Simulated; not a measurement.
# AgI: response to strain, part 2 of 2

Aim: deform AgI (zz strain of -1 %) and compute stress, forces and field gradients with LAPW, PAW and all-electron datasets made for the crystal.

DFT LDA; a database cell (COD). «Crystal datasets» are all-electron PAW datasets made for this crystal. The steps go on from the part before.

**5. All-electron PAW on datasets made for the crystal**

input.yaml reads:

```yaml
crystal:
  lattice:
    - [4.58, 0.0, 0.0]
    - [0.0, 4.58, 0.0]
    - [0.0, 0.0, 5.94]
  atoms:
    - { symbol: Ag, position: [0.0, 0.0, 0.0] }
    - { symbol: Ag, position: [0.5, 0.5, 0.0] }
    - { symbol: I, position: [0.5, 0.0, 0.3] }
    - { symbol: I, position: [0.0, 0.5, 0.7] }
kpoints:
  mp_grid: { grid: [6, 6, 5] }
scf:
  occupations: { method: fermi_dirac, width: 0.02 }
hamiltonian:
  xc: lda
  pseudopotentials: { kind: all_electron, datasets: crystal }
output:
  forces: true
  stress: true
  eigenvalues: true
  efg: { contact_densities: true }
```

Launch:

```
> dft run input.yaml --threads 1 --pin off --max-ram 4096MiB --backend cpu --events-out ev --progress --plain --runs-dir out
```

The log of the run:

```text
hamiltonian.pseudopotentials.datasets: crystal makes datasets for this crystal and solves the spheres of its atoms anew in each pass: cutoff 240.0 eV, the density's 960.0 eV; for an error of 0.50 meV an atom under PBE, 2.0 meV for the cell; an energy difference from a run of another recipe may be off by several times the error for the cell, under r2SCAN by more, where some 0.1 meV an atom stays at smaller errors; Ag in spheres of 1.376 Å, 11 of its electrons in bands, 8 on its site; I in spheres of 1.376 Å, 7 of its electrons in bands, 10 on its site; only band paths and densities of states list, in semicore columns, the levels of the semicore shells that are solved separately: 4s of Ag, 4p of Ag, 4d of I
Ag, I: output.efg is read without spin–orbit coupling, which moves field gradients at and beside such atoms by some per cent and up to a factor of two; PAW files take it under magnetization.noncollinear and magnetization.spin_orbit
Engine: dft
Pseudopotentials: kind: all_electron
Pseudopotential: Ag, paw, valence charge 19, recommended cutoff 240 eV (normal), Koelling and Harmon's equation, gaussian nucleus
Pseudopotential: I, paw, valence charge 17, recommended cutoff 240 eV (normal), Koelling and Harmon's equation, gaussian nucleus
Functional definition: SPW92
  exchange = slater_x
  correlation = pw_c
Crystal: 4 atoms, lattice volume = 124.600 Å³
Basis set: ecut = 240 eV, 1035 PW (Γ)
Bands: 22, of which v1, the nominal top of the filled ones, is band 18 counted from 1 (17 counted from 0)
Symmetry: 16 space group operations
Space group: P4/nmm (ITA 129), of the structure as read, at distance tolerance 5.0e-5 Å
k-points: 30 of 180
Non-local potential: Ag, projectors of the file, l = 0: 1, l = 1: 1, l = 2: 2
Non-local potential: I, projectors of the file, l = 0: 1, l = 1: 1
PAW form: soft (Blöchl's): semilocal exchange-correlation on the pseudo side does not see the compensation charge
PAW one-centre angular grid: Ag, 590 points (default); XC on its mesh's 1875 points in the sphere
PAW one-centre angular grid: I, 110 points (default); XC on its mesh's 1859 points in the sphere
Initial density: superposition of atomic densities (neutral atoms: chi_scale 0, normalization atom)
Initial wavefunctions: pseudopotential atomic-orbital guess
Functional: x = slater, c = lda
iter 1 solved again at ethr=4.00e-3 eV; its pass at ethr=1.00e-1 eV (dr2=1.44e0 eV) is discarded
SCF iter   1: F=—  HF=-676018.924980 eV  |F-HF|=—  |Δ(HF+E_count)|=         —  Δρ=2.68e-2  dr2=1.25e0  ethr=4.00e-3  ⟨swp⟩=4.2  Hψ=3549  notcnv=0
preconditioner: auto → Resta (q_TF=auto, 2.218 Å⁻¹)  ε∞=7.8  [insulator: Δε(μ)=0.896 eV  Ē_g=7.651 eV  σ=0.020 eV  W_gap=1.00  n_scr=28 (ndim 8)  ℏωp=20.0 eV  f_vac=0.006  D(μ)=0.00/eV (n_scr^D=0)  ε∞_Penn≈7.8]
SCF iter   2: F=—  HF=-676018.614479 eV  |F-HF|=—  |Δ(HF+E_count)|=   3.11e-1  Δρ=8.64e-3  dr2=1.29e-1  ethr=3.47e-3  ⟨swp⟩=3.0  Hψ=1404  notcnv=0
SCF iter   3: F=—  HF=-676018.543053 eV  |F-HF|=—  |Δ(HF+E_count)|=   7.14e-2  Δρ=3.58e-3  dr2=2.06e-2  ethr=3.57e-4  ⟨swp⟩=3.4  Hψ=1728  notcnv=0  defer=8
SCF iter   4: F=—  HF=-676018.543490 eV  |F-HF|=—  |Δ(HF+E_count)|=   4.37e-4  Δρ=2.46e-3  dr2=6.56e-3  ethr=5.71e-5  ⟨swp⟩=3.5  Hψ=1861  notcnv=0  defer=6
SCF iter   5: F=—  HF=-676018.544499 eV  |F-HF|=—  |Δ(HF+E_count)|=   1.01e-3  Δρ=1.15e-3  dr2=1.50e-3  ethr=1.82e-5  ⟨swp⟩=2.2  Hψ=1308  notcnv=0  defer=4
iter 6 solved again at ethr=3.02e-7 eV; its pass at ethr=4.16e-6 eV (dr2=1.09e-4 eV) is discarded
SCF iter   6: F=—  HF=-676018.544273 eV  |F-HF|=—  |Δ(HF+E_count)|=   2.27e-4  Δρ=2.96e-4  dr2=1.08e-4  ethr=3.02e-7  ⟨swp⟩=2.1  Hψ=2939  notcnv=0  defer=2
SCF iter   7: F=—  HF=-676018.544318 eV  |F-HF|=—  |Δ(HF+E_count)|=   4.50e-5  Δρ=1.01e-4  dr2=1.28e-5  ethr=2.99e-7  ⟨swp⟩=2.1  Hψ=1205  notcnv=0  defer=2
SCF iter   8: F=—  HF=-676018.544316 eV  |F-HF|=—  |Δ(HF+E_count)|=   1.53e-6  Δρ=2.52e-5  dr2=1.03e-6  ethr=3.57e-8  ⟨swp⟩=3.1  Hψ=1712  notcnv=0  defer=2
SCF iter   9: F=—  HF=-676018.544316 eV  |F-HF|=—  |Δ(HF+E_count)|=   1.00e-7  Δρ=7.83e-6  dr2=1.38e-7  ethr=2.85e-9  ⟨swp⟩=3.1  Hψ=1271  notcnv=0  defer=2
SCF iter  10: F=-676018.544316 eV  HF=-676018.544316 eV  |F-HF|=1.86e-9  |Δ(HF+E_count)|=   1.98e-8  Δρ=2.29e-6  dr2=1.03e-8  ethr=3.82e-10  ⟨swp⟩=3.0  Hψ=1317  notcnv=0  defer=2
SCF 1 converged in 10 iterations: F = -676018.544317 eV  dr2 = 1.03e-8
  Residual-converged pass: ⟨swp⟩=3.1  Hψ=1710  notcnv=0  max |occ|·‖R‖ = 6.5e-6 eV (tolerance 6.7e-6 eV)  dr2=1.01e-8  dr2_onsite=3.49e-9  max |Δocc| = 5.5e-18
SCF converged after 10 iterations
Free energy (F): -676018.544317 eV
Harris-Foulkes:  -676018.544317 eV  (|F-HF|=1.86e-9)
Internal energy: -676018.544317 eV  (E = F + TS)
E sigma→0 (E₀):  -676018.544317 eV
Past the cutoff: the bands carry plane waves up to 1.75 times it, of which those up to 1.5 times it add -0.000353 eV an atom, each by itself; the spheres take 0.000531 eV an atom off the energy for waves past 1.75 times it
By the cutoff:   a pressure is off by up to 0.007 GPa (1.2 times the spheres' own share and the shells' term, over an atom's volume, and 0.004 GPa: a bound that held against runs at twice the plane waves)
Past the cutoffs: a stress includes 0.0009 GPa for waves and charges beyond them, in addition to the slope of what the spheres take
In the spheres:  the bands' charges fall short by 1.3e-6 e at most (sound up to 1e-3), those of shells solved beside the bands by 1.8e-7 e (sound up to 5e-4)
Fermi energy:    9.627273 eV
--- Per-component energies (eV) ---
  The terms above E_closure are by the made datasets' own strengths, without shells solved beside the bands.
--- Forces (eV/Å), atoms counted from 1 ---
  atom   1  Ag    -0.00000000     0.00000000     0.00000000
  atom   2  Ag     0.00000000     0.00000000    -0.00000000
  atom   3  I     -0.00000000     0.00000000    -0.60492091
  atom   4  I      0.00000000     0.00000000     0.60492091
  max |Σ_I F_I| component: 2.17e-19 eV/Å
--- Stress (GPa, compression-positive) ---
       -4.026066       0.000000      -0.000000
        0.000000      -4.026066       0.000000
       -0.000000       0.000000      -3.144493
  P = ⅓ Tr σ = -3.7322 GPa (-37.322 kbar)
  It holds what live shells' own plane waves past their cutoff add
--- PAW observables at the nuclei: V_zz in 10²¹ V/m², potentials from the cell's mean, atoms counted from 1 ---
  atom   1  Ag V_zz =    -0.518506   η = 0.0000   by run symmetry: allowed
            electrostatic potential = -7470.679629 V   contact ρ = 944489.447661 e/Å³
  atom   2  Ag V_zz =    -0.518506   η = 0.0000   by run symmetry: allowed
            electrostatic potential = -7470.679629 V   contact ρ = 944489.447661 e/Å³
  atom   3  I  V_zz =   +10.287207   η = 0.0000   by run symmetry: allowed
            electrostatic potential = -8884.315193 V   contact ρ = 1597436.661121 e/Å³
  atom   4  I  V_zz =   +10.287207   η = 0.0000   by run symmetry: allowed
            electrostatic potential = -8884.315193 V   contact ρ = 1597436.661121 e/Å³
--- Band table (eV; the first three rows and the last of 30) ---
  k-point 0: bands = ["-3.8125", "-3.1631", "4.2714", "4.8796", "4.9097", "4.9097", "5.1123", "5.5648", "5.5648", "6.1352", "6.3691", "6.4110", "6.7980", "7.1431", "7.1431", "8.2994", "9.0862", "9.0862", "10.1542", "12.2401"]
  k-point 1: bands = ["-3.7613", "-3.2205", "4.2979", "4.8103", "4.8445", "4.8445", "5.1126", "5.6220", "5.6220", "6.1450", "6.3690", "6.3986", "6.7980", "7.2836", "7.2836", "8.1226", "8.8860", "8.8860", "10.7441", "12.3506"]
  k-point 2: bands = ["-3.6406", "-3.3514", "4.3851", "4.6553", "4.7595", "4.7595", "5.1131", "5.6903", "5.6903", "6.1609", "6.3581", "6.3690", "6.7980", "7.6320", "7.6320", "7.9789", "8.4504", "8.4504", "11.9040", "12.6455"]
  k-point 29: bands = ["-3.2904", "-3.2904", "4.6469", "4.6469", "5.2903", "5.2903", "5.4241", "5.4241", "5.6720", "5.6720", "6.1757", "6.1757", "6.5727", "6.5727", "6.7319", "6.7319", "7.4147", "7.4147", "13.3957", "13.3957"]
```

Wall time 12 s (1 thread of Arm Neoverse V1, shared host); peak memory 0.58 GiB.

In short: pressure -3.73 GPa; gap on the k mesh 1.07 eV; largest force 0.605 eV/Å; Vzz Ag1 -0.52 (η = 0.00), I3 10.29 (η = 0.00) (10²¹ V/m²).

**6. Stress and forces compared**

Stress (GPa, compression positive):

```
          method     xx     yy     zz    yz    xz    xy
            LAPW  -4.02  -4.02  -3.14  0.00  0.00  0.00
             PAW  -4.03  -4.03  -3.15  0.00  0.00  0.00
crystal datasets  -4.03  -4.03  -3.14  0.00  0.00  0.00
```

Forces (eV/Å):

```
atom  LAPW x  LAPW y  LAPW z  PAW x  PAW y   PAW z  crystal datasets x  crystal datasets y  crystal datasets z
 Ag1   0.000   0.000   0.000  0.000  0.000   0.000               0.000               0.000               0.000
 Ag2   0.000   0.000   0.000  0.000  0.000   0.000               0.000               0.000               0.000
  I3   0.000   0.000  -0.605  0.000  0.000  -0.607               0.000               0.000              -0.605
  I4   0.000   0.000   0.605  0.000  0.000   0.607               0.000               0.000               0.605
```

| method | pressure (GPa) | gap on the k mesh (eV) | largest force (eV/Å) | Vzz Ag1 (10²¹ V/m²) | Vzz I3 (10²¹ V/m²) | SCF cycles, by the record's count |
| --- | --- | --- | --- | --- | --- | --- |
| LAPW | -3.73 | 1.07 | 0.605 | – | – | 9 |
| PAW | -3.74 | 1.07 | 0.607 | -0.52 | 10.15 | 7 |
| crystal datasets | -3.73 | 1.07 | 0.605 | -0.52 | 10.29 | 10 |

**7. Outcome**

This closing draws on all 2 parts.

| quantity | value |
| --- | --- |
| pressure | LAPW -3.73, PAW -3.74, crystal datasets -3.73 GPa |
| largest shear or deviatoric stress (LAPW) | 0.59 GPa |

In words: The largest part of the stress beyond the pressure is 0.59 GPa in size, in the zz component; the atoms are carried along and not relaxed. No run of the undeformed cell stands beside it, so pressure and stress hold what the given cell had before the change, as far as its symmetry allows. PAW: stress within 0.02 GPa of LAPW, forces within 2 meV/Å. Crystal datasets: stress within 0.01 GPa of LAPW, forces within 1 meV/Å. Spin-orbit coupling is left out, though the cell holds I; in elements this heavy it can shift bands and gaps by tenths of an eV.

The gaps are Kohn-Sham values of a semilocal functional, not quasiparticle or optical gaps. Such gaps usually fall short of the measured ones; spin-orbit coupling, left out here, narrows gaps with I, so the two errors partly cancel.
